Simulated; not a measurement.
## CuCl2: relaxation of cell and atoms with r2SCAN+U

CuCl2:

```
Cu Cl
1.0
    -2.25486    2.25486    6.85990
     2.25486   -2.25486    6.85990
     2.25486    2.25486   -6.85990
Cu Cl
1 2
Direct
  0.00000 0.00000 0.00000
  0.00000 0.50000 0.50000
  0.50000 0.00000 0.50000
```

Measurements of this composition are mostly on another form, of space group No. 12.

| Item | Value |
| --- | --- |
| Program | unnamed code |
| Task | relaxation of cell and atoms |
| Functional | r2SCAN |
| Potentials or basis | built-in PAW |
| Cutoff | 500 eV (not typed: the program's choice for these potentials) |
| k mesh | 8 × 8 × 8 |
| Occupations | fermi-dirac, width 0.05 eV |
| Spin | no spin polarisation |
| Hubbard terms | Cu d U = 3 eV |
| Hubbard projectors | ortho-atomic (the default) |
| Double counting | fll (the default) |

| Item | Value |
| --- | --- |
| Relaxed volume | 25.73 Å³/atom |
| Relaxed cell | a = 4.963 Å, b = 4.963 Å, c = 4.963 Å, α = 126.03°, β = 126.03°, γ = 79.84° |
| Space group after relaxing (to 0.05 Å) | I4/mmm (No. 139) |
| Energy gained by relaxing | 25.2 meV/atom |
| Ionic steps | 15 |
| Pressure after relaxing | 0.0 GPa |
| Band gap on the k mesh | none (metal or under the smearing width) |

The path:
| step | energy change (eV) | largest force (eV/Å) | volume (Å³) |
| --- | --- | --- | --- |
| 1 | 0.0000 | 0.0000 | 139.51 |
| 2 | -0.0002 | 0.0000 | 139.23 |
| 3 | -0.0003 | 0.0000 | 138.87 |
| 4 | -0.0004 | 0.0000 | 138.82 |
| 5 | -0.0015 | 0.0000 | 131.93 |
| 6 | -0.0030 | 0.0000 | 125.13 |
| 7 | -0.0053 | 0.0000 | 118.42 |
| 8 | -0.0092 | 0.0000 | 111.69 |
| 9 | -0.0157 | 0.0000 | 104.95 |
| 10 | -0.0264 | 0.0000 | 98.06 |
| 11 | -0.0424 | 0.0000 | 91.23 |
| 12 | -0.0627 | 0.0000 | 84.42 |
| 13 | -0.0776 | 0.0000 | 77.62 |
| 14 | -0.0778 | 0.0000 | 77.19 |
| 15 | -0.0757 | 0.0000 | 77.19 |

Final structure:
```
Cu Cl
1.0
    -2.25173    2.25173    3.80608
     2.25173   -2.25173    3.80608
     2.25173    2.25173   -3.80608
Cu Cl
1 2
Direct
  0.00000 0.00000 0.00000
  0.00000 0.50000 0.50000
  0.50000 0.00000 0.50000
```

Levels at points of the mesh, in eV from the Fermi level:
```tsv
k point	band 14	band 15	band 16	band 17	band 18	band 19	band 20	band 21
(0.00, 0.00, 0.00)	-1.65	-1.40	-0.70	-0.70	3.91	7.35	9.73	9.76
(0.00, 0.00, -0.50)	-0.95	-0.33	0.24	2.04	5.59	8.83	9.42	9.82
(0.00, -0.50, 0.00)	-1.60	-0.76	-0.73	-0.59	7.19	7.42	10.36	10.80
(-0.50, -0.50, -0.50)	-1.91	-0.64	-0.64	-0.57	4.09	8.47	9.46	11.42
```

Eigenvalues of the final occupation matrices:
```
  site  spin  trace               eigenvalues
site 1     1   4.81  0.83 0.99 1.00 1.00 1.00
```

Run time: 3.8 min on 2 threads of Arm Neoverse V1, on a shared host, peak memory 0.96 GiB.

Caveat: the volume moved by over 15 %; the plane-wave basis is chosen anew once the cell has moved, so the energies of steps on either side of that aren't comparable; an odd number of electrons without spin polarisation forces a metal; a magnetic or distorted state may lie lower; the run has no spin polarisation; U without spin polarisation on a metal has little footing; the PAW data sets come from PBE, with cores solved anew for the run's functional, which leaves a small shift of forces and pressure.
